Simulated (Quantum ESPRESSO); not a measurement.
# Ti2Sn (P6_3/mmc) in Quantum ESPRESSO: notebook

One crystal, Ti2Sn, is run at these levels: PBEsol, LDA; tasks: band structure, single point, equation of state.

Program: Quantum ESPRESSO 7.5. These are calculated values, not measurements. Logs are shortened: lines on timing, memory, paths and dates and some standing lists are left out, and cuts for length are marked.

### Step 1. The crystal as given

Symmetry: P6_3/mmc, No. 194, hexagonal system. The conventional cell has a = 4.653 Å, b = 4.653 Å, c = 5.700 Å, α = 90.00°, β = 90.00°, γ = 120.00°. Sn (site symmetry -6m2) has 11 Ti at 2.69 to 3.04 Å as nearest neighbours. Ti (site symmetry -3m) is surrounded by 8 Ti at 2.85 to 3.04 Å and 6 Sn at 3.04 Å. Around Ti (site symmetry -6m2) lie 5 Sn at 2.69 to 2.85 Å and 6 Ti at 3.04 Å.

### Step 2. Band structure, PBEsol

pw.in reads:

```
&CONTROL
  calculation = 'scf'
  prefix = 'pwscf'
  outdir = './tmp'
  pseudo_dir = './pseudo'
  tprnfor = .true.
  tstress = .true.
  disk_io = 'low'
/
&SYSTEM
  ibrav = 0
  celldm(1) = 8
  nat = 6
  ntyp = 2
  ecutwfc = 68
  ecutrho = 544
  nbnd = 50
  occupations = 'smearing'
  smearing = 'fd'
  degauss = 0.00367493
/
&ELECTRONS
  conv_thr = 1.2d-09
  electron_maxstep = 120
  mixing_beta = 0.5
/
ATOMIC_SPECIES
Sn   118.7100 sn_pbesol_v1.4.uspp.F.UPF
Ti    47.8670 ti_pbesol_v1.4.uspp.F.UPF
CELL_PARAMETERS alat
  1.0991119572355   0.0000000000000   0.0000000000000
 -0.5495559786177   0.9518588765670   0.0000000000000
  0.0000000000000   0.0000000000000   1.3464298637959
ATOMIC_POSITIONS crystal
Sn     0.6666666667    0.3333333333    0.7500000000
Sn     0.3333333333    0.6666666667    0.2500000000
Ti     0.0000000000    0.0000000000    0.5000000000
Ti     0.0000000000    0.0000000000    0.0000000000
Ti     0.6666666667    0.3333333333    0.2500000000
Ti     0.3333333333    0.6666666667    0.7500000000
K_POINTS automatic
7 7 5 0 0 0
```

bands.in reads:

```
&CONTROL
  calculation = 'bands'
  prefix = 'pwscf'
  outdir = './tmp'
  pseudo_dir = './pseudo'
  disk_io = 'low'
  verbosity = 'high'
/
&SYSTEM
  ibrav = 0
  celldm(1) = 8
  nat = 6
  ntyp = 2
  ecutwfc = 68
  ecutrho = 544
  nbnd = 50
  occupations = 'smearing'
  smearing = 'fd'
  degauss = 0.00367493
/
&ELECTRONS
  conv_thr = 1d-08
  electron_maxstep = 120
  mixing_beta = 0.5
  diago_full_acc = .true.
  startingwfc = 'random'
/
ATOMIC_SPECIES
Sn   118.7100 sn_pbesol_v1.4.uspp.F.UPF
Ti    47.8670 ti_pbesol_v1.4.uspp.F.UPF
CELL_PARAMETERS alat
  1.0991119572355   0.0000000000000   0.0000000000000
 -0.5495559786177   0.9518588765670   0.0000000000000
  0.0000000000000   0.0000000000000   1.3464298637959
ATOMIC_POSITIONS crystal
Sn     0.6666666667    0.3333333333    0.7500000000
Sn     0.3333333333    0.6666666667    0.2500000000
Ti     0.0000000000    0.0000000000    0.5000000000
Ti     0.0000000000    0.0000000000    0.0000000000
Ti     0.6666666667    0.3333333333    0.2500000000
Ti     0.3333333333    0.6666666667    0.7500000000
K_POINTS crystal
60
 0.0000000000  0.0000000000  0.0000000000 1
 0.0714285714  0.0000000000  0.0000000000 1
 0.1428571429  0.0000000000  0.0000000000 1
 0.2142857143  0.0000000000  0.0000000000 1
 0.2857142857  0.0000000000  0.0000000000 1
 0.3571428571  0.0000000000  0.0000000000 1
 0.4285714286  0.0000000000  0.0000000000 1
 0.5000000000  0.0000000000  0.0000000000 1
 0.4583333333  0.0833333333  0.0000000000 1
 0.4166666667  0.1666666667  0.0000000000 1
 0.3750000000  0.2500000000  0.0000000000 1
 0.3333333333  0.3333333333  0.0000000000 1
 0.2916666667  0.2916666667  0.0000000000 1
 0.2500000000  0.2500000000  0.0000000000 1
 0.2083333333  0.2083333333  0.0000000000 1
 0.1666666667  0.1666666667  0.0000000000 1
 0.1250000000  0.1250000000  0.0000000000 1
 0.0833333333  0.0833333333  0.0000000000 1
 0.0416666667  0.0416666667  0.0000000000 1
 0.0000000000  0.0000000000  0.0000000000 1
 0.0000000000  0.0000000000  0.1000000000 1
 0.0000000000  0.0000000000  0.2000000000 1
 0.0000000000  0.0000000000  0.3000000000 1
 0.0000000000  0.0000000000  0.4000000000 1
 0.0000000000  0.0000000000  0.5000000000 1
 0.0625000000  0.0000000000  0.5000000000 1
 0.1250000000  0.0000000000  0.5000000000 1
 0.1875000000  0.0000000000  0.5000000000 1
 0.2500000000  0.0000000000  0.5000000000 1
 0.3125000000  0.0000000000  0.5000000000 1
 0.3750000000  0.0000000000  0.5000000000 1
 0.4375000000  0.0000000000  0.5000000000 1
 0.5000000000  0.0000000000  0.5000000000 1
 0.4583333333  0.0833333333  0.5000000000 1
 0.4166666667  0.1666666667  0.5000000000 1
 0.3750000000  0.2500000000  0.5000000000 1
 0.3333333333  0.3333333333  0.5000000000 1
 0.3000000000  0.3000000000  0.5000000000 1
 0.2666666667  0.2666666667  0.5000000000 1
 0.2333333333  0.2333333333  0.5000000000 1
 0.2000000000  0.2000000000  0.5000000000 1
 0.1666666667  0.1666666667  0.5000000000 1
 0.1333333333  0.1333333333  0.5000000000 1
 0.1000000000  0.1000000000  0.5000000000 1
 0.0666666667  0.0666666667  0.5000000000 1
 0.0333333333  0.0333333333  0.5000000000 1
 0.0000000000  0.0000000000  0.5000000000 1
 0.5000000000  0.0000000000  0.5000000000 1
 0.5000000000  0.0000000000  0.4000000000 1
 0.5000000000  0.0000000000  0.3000000000 1
 0.5000000000  0.0000000000  0.2000000000 1
 0.5000000000  0.0000000000  0.1000000000 1
 0.5000000000  0.0000000000  0.0000000000 1
 0.3333333333  0.3333333333  0.0000000000 1
 0.3333333333  0.3333333333  0.0833333333 1
 0.3333333333  0.3333333333  0.1666666667 1
 0.3333333333  0.3333333333  0.2500000000 1
 0.3333333333  0.3333333333  0.3333333333 1
 0.3333333333  0.3333333333  0.4166666667 1
 0.3333333333  0.3333333333  0.5000000000 1
```

Potentials or basis: GBRV 1.5 PBEsol.

Launch:

```console
> OMP_NUM_THREADS=1 mpirun -n 2 pw.x -nk 2 -in pw.in > pw.out
> OMP_NUM_THREADS=1 mpirun -n 2 pw.x -nk 2 -in bands.in > bands.out
```

pw.out:

```text
This program is part of the open-source Quantum ESPRESSO suite
     for quantum simulation of materials; please cite
[... 6 lines left out ...]
     using ibrav=0 with symmetry is DISCOURAGED, use correct ibrav instead

     K-points division:     npool     =       2
     Subspace diagonalization in iterative solution of the eigenvalue problem:
     a serial algorithm will be used

     G-vector sticks info
     --------------------
     sticks:   dense  smooth     PW     G-vecs:    dense   smooth      PW
     Sum        2905    1453    409               154615    54705    8105

     Using Slab Decomposition

     bravais-lattice index     =            0
     lattice parameter (alat)  =       8.0000  a.u.
     unit-cell volume          =     721.2207 (a.u.)^3
     number of atoms/cell      =            6
     number of atomic types    =            2
     number of electrons       =        76.00
     number of Kohn-Sham states=           50
     kinetic-energy cutoff     =      68.0000  Ry
     charge density cutoff     =     544.0000  Ry
     scf convergence threshold =      1.2E-09
     mixing beta               =       0.5000
     number of iterations used =            8  plain     mixing
     Exchange-correlation= SLA  PW   PSX  PSC
                           (   1   4  10   8   0   0   0)

     celldm(1)=   8.000000  celldm(2)=   0.000000  celldm(3)=   0.000000
     celldm(4)=   0.000000  celldm(5)=   0.000000  celldm(6)=   0.000000

     crystal axes: (cart. coord. in units of alat)
               a(1) = (   1.099112   0.000000   0.000000 )
               a(2) = (  -0.549556   0.951859   0.000000 )
               a(3) = (   0.000000   0.000000   1.346430 )

     reciprocal axes: (cart. coord. in units 2 pi/alat)
               b(1) = (  0.909825  0.525288 -0.000000 )
               b(2) = (  0.000000  1.050576  0.000000 )
               b(3) = (  0.000000 -0.000000  0.742705 )

     PseudoPot. # 1 for Sn read from file:
     sn_pbesol_v1.4.uspp.F.UPF
     Pseudo is Ultrasoft + core correction, Zval = 14.0
     Generated by new atomic code, or converted to UPF format
     Using radial grid of  891 points,  6 beta functions with:
                l(1) =   0
                l(2) =   0
                l(3) =   1
                l(4) =   1
                l(5) =   2
                l(6) =   2
     Q(r) pseudized with  8 coefficients,  rinner =    1.350   1.350   1.350
                                                       1.350   1.350

     PseudoPot. # 2 for Ti read from file:
     ti_pbesol_v1.4.uspp.F.UPF
     Pseudo is Ultrasoft + core correction, Zval = 12.0
     Generated by new atomic code, or converted to UPF format
     Using radial grid of  851 points,  6 beta functions with:
                l(1) =   0
                l(2) =   0
                l(3) =   1
                l(4) =   1
                l(5) =   2
                l(6) =   2
     Q(r) pseudized with  6 coefficients,  rinner =    1.000   1.000   1.000
                                                       1.000   1.000

     atomic species   valence    mass     pseudopotential
     Sn               14.00   118.71000     Sn( 1.00)
     Ti               12.00    47.86700     Ti( 1.00)

     24 Sym. Ops., with inversion, found (12 have fractional translation)

   Cartesian axes

     site n.     atom                  positions (alat units)
         1        Sn     tau(   1) = (   0.5495560   0.3172863   1.0098224  )
         2        Sn     tau(   2) = (  -0.0000000   0.6345726   0.3366075  )
         3        Ti     tau(   3) = (   0.0000000   0.0000000   0.6732149  )
         4        Ti     tau(   4) = (   0.0000000   0.0000000   0.0000000  )
         5        Ti     tau(   5) = (   0.5495560   0.3172863   0.3366075  )
         6        Ti     tau(   6) = (  -0.0000000   0.6345726   1.0098224  )

     number of k points=    24  Fermi-Dirac smearing, width (Ry)=  0.0037
                       cart. coord. in units 2pi/alat
        k(    1) = (   0.0000000   0.0000000   0.0000000), wk =   0.0081633
[... 51 lines left out ...]
     Davidson diagonalization with overlap
     ethr =  2.06E-08,  avg # of iterations =  4.6

     negative rho (up, down):  1.826E-03 0.000E+00

     total energy              =    -794.59470126 Ry
     estimated scf accuracy    <       0.00002621 Ry

     iteration # 11     ecut=    68.00 Ry     beta= 0.50
     Davidson diagonalization with overlap
     ethr =  2.06E-08,  avg # of iterations =  2.5
[... 24 lines left out ...]
     iteration # 14     ecut=    68.00 Ry     beta= 0.50
     Davidson diagonalization with overlap
     ethr =  1.08E-10,  avg # of iterations =  4.7

     negative rho (up, down):  1.826E-03 0.000E+00

     total energy              =    -794.59470415 Ry
     estimated scf accuracy    <          2.6E-09 Ry

     iteration # 15     ecut=    68.00 Ry     beta= 0.50
     Davidson diagonalization with overlap
     ethr =  3.37E-12,  avg # of iterations =  5.0

     negative rho (up, down):  1.825E-03 0.000E+00

     End of self-consistent calculation

          k = 0.0000 0.0000 0.0000 (  6869 PWs)   bands (ev):

   -42.0768 -42.0639 -41.9304 -41.8886 -18.6118 -18.5868 -18.4992 -18.4992
   -18.4579 -18.4198 -18.4198 -18.2946 -18.2946 -18.2541 -18.2541 -18.0225
    -6.5370  -6.5368  -6.4930  -6.4930  -6.4663  -6.4663  -6.4613  -6.4613
    -6.4448  -6.4448   4.4860   7.3511  10.2236  11.3037  11.3037  12.6789
    12.6789  13.1762  13.3523  13.3523  13.7154  13.7154  15.4717  15.4717
    15.8562  16.0256  16.6110  16.6110  16.6330  16.6330  16.9833  17.5140
    17.5140  18.3823

          k = 0.0000 0.0000 0.1485 (  6838 PWs)   bands (ev):

   -42.0753 -42.0649 -41.9267 -41.8929 -18.6112 -18.5905 -18.4926 -18.4926
   -18.4291 -18.4291 -18.4166 -18.2891 -18.2891 -18.2570 -18.2570 -18.0648
    -6.5322  -6.5320  -6.4895  -6.4895  -6.4680  -6.4680  -6.4603  -6.4603
    -6.4468  -6.4468   4.6803   6.9227  10.5935  11.3613  11.3613  12.3398
    12.3398  13.1964  13.6269  13.6269  13.7584  13.7584  15.0943  15.6268
    15.6268  16.1136  16.5865  16.5865  16.6134  16.6134  17.1388  17.2387
    17.2387  17.7652
[... 203 lines left out ...]
   -42.0655 -42.0648 -41.9355 -41.8935 -18.6299 -18.6165 -18.5271 -18.4967
   -18.4803 -18.4238 -18.3076 -18.3040 -18.2822 -18.2543 -18.2403 -18.0651
    -6.5253  -6.5240  -6.4966  -6.4868  -6.4777  -6.4768  -6.4702  -6.4690
    -6.4623  -6.4448   6.3313   6.7503  10.1108  10.5307  11.0333  12.1310
    12.4971  12.5066  13.8213  14.0705  14.1747  14.2561  14.8428  14.9316
    15.1170  15.3155  15.6584  15.9674  15.9788  16.3300  16.3692  16.5650
    16.7681  17.4262

          k = 0.2600 0.4502 0.2971 (  6803 PWs)   bands (ev):

   -42.0652 -42.0650 -41.9226 -41.9065 -18.6328 -18.6279 -18.4834 -18.4698
   -18.4659 -18.4373 -18.3192 -18.3133 -18.2523 -18.2391 -18.2344 -18.1590
    -6.5177  -6.5171  -6.4829  -6.4820  -6.4790  -6.4774  -6.4725  -6.4649
    -6.4624  -6.4595   6.6230   6.8096   9.9770  10.0664  10.8641  11.5086
    12.5791  12.6287  14.0476  14.1846  14.2854  14.3056  14.7204  14.7680
    15.2600  15.3142  15.8259  16.0891  16.2086  16.2219  16.3957  16.5303
    16.8154  17.0113

     the Fermi energy is    14.5730 ev

!    total energy              =    -794.59470415 Ry
     estimated scf accuracy    <          5.5E-10 Ry
     smearing contrib. (-TS)   =      -0.00167378 Ry
     internal energy E=F+TS    =    -794.59303037 Ry

     The total energy is F=E-TS. E is the sum of the following terms:
     one-electron contribution =    -232.01933748 Ry
     hartree contribution      =     158.48852751 Ry
     xc contribution           =    -157.15334494 Ry
     ewald contribution        =    -563.90887545 Ry

     convergence has been achieved in  15 iterations

     negative rho (up, down):  1.825E-03 0.000E+00

     Forces acting on atoms (cartesian axes, Ry/au):

     atom    1 type  1   force =     0.00000000    0.00000000   -0.00000000
     atom    2 type  1   force =    -0.00000000   -0.00000000    0.00000000
     atom    3 type  2   force =     0.00000000    0.00000000    0.00000000
     atom    4 type  2   force =    -0.00000000    0.00000000    0.00000000
     atom    5 type  2   force =    -0.00000000   -0.00000000   -0.00000000
     atom    6 type  2   force =    -0.00000000   -0.00000000    0.00000000

     Total force =     0.000000     Total SCF correction =     0.000000

     Computing stress (Cartesian axis) and pressure

     negative rho (up, down):  1.825E-03 0.000E+00
          total   stress  (Ry/bohr**3)                   (kbar)     P=       -6.86
   0.00011318  -0.00000000   0.00000000           16.65       -0.00        0.00
  -0.00000000   0.00011318   0.00000000           -0.00       16.65        0.00
   0.00000000  -0.00000000  -0.00036620            0.00       -0.00      -53.87

=------------------------------------------------------------------------------=
   JOB DONE.
=------------------------------------------------------------------------------=
```

Run time: 6.8 min. Hardware: 2 MPI ranks of Arm Neoverse V2, shared host; peak memory 0.82 GiB.

What came out:

```
Free energy             : -10811.0117 eV
Pressure                : -0.7 GPa
Band gap along the path : 0.04 eV, indirect (least direct gap 0.15 eV)
```

Stress tensor (GPa, compression positive):
```
 1.66  0.00  0.00
 0.00  1.66  0.00
 0.00  0.00 -5.39
```

Levels at the corners of the path, in eV from the Fermi level:
```tsv
point	band 36	band 37	band 38	band 39	band 40	band 41
Γ	-1.22	-0.86	-0.86	0.90	0.90	1.28
M	-0.68	-0.59	-0.10	0.27	0.29	0.51
K	-0.75	-0.38	-0.38	0.45	0.52	0.52
Γ	-1.22	-0.86	-0.86	0.90	0.90	1.28
A	-0.69	-0.69	-0.69	0.70	0.70	1.70
L	-0.62	-0.39	-0.39	0.29	0.29	0.71
H	-0.37	-0.30	-0.30	0.14	0.14	0.69
A	-0.69	-0.69	-0.69	0.70	0.70	1.70
L	-0.62	-0.39	-0.39	0.29	0.29	0.71
M	-0.68	-0.59	-0.10	0.27	0.29	0.51
K	-0.75	-0.38	-0.38	0.45	0.52	0.52
H	-0.37	-0.30	-0.30	0.14	0.14	0.69
```

Caveat: some levels on the path didn't converge; spin-orbit coupling is left out, which moves the levels of the heavy elements.

(Continued in part 2 of 2.)
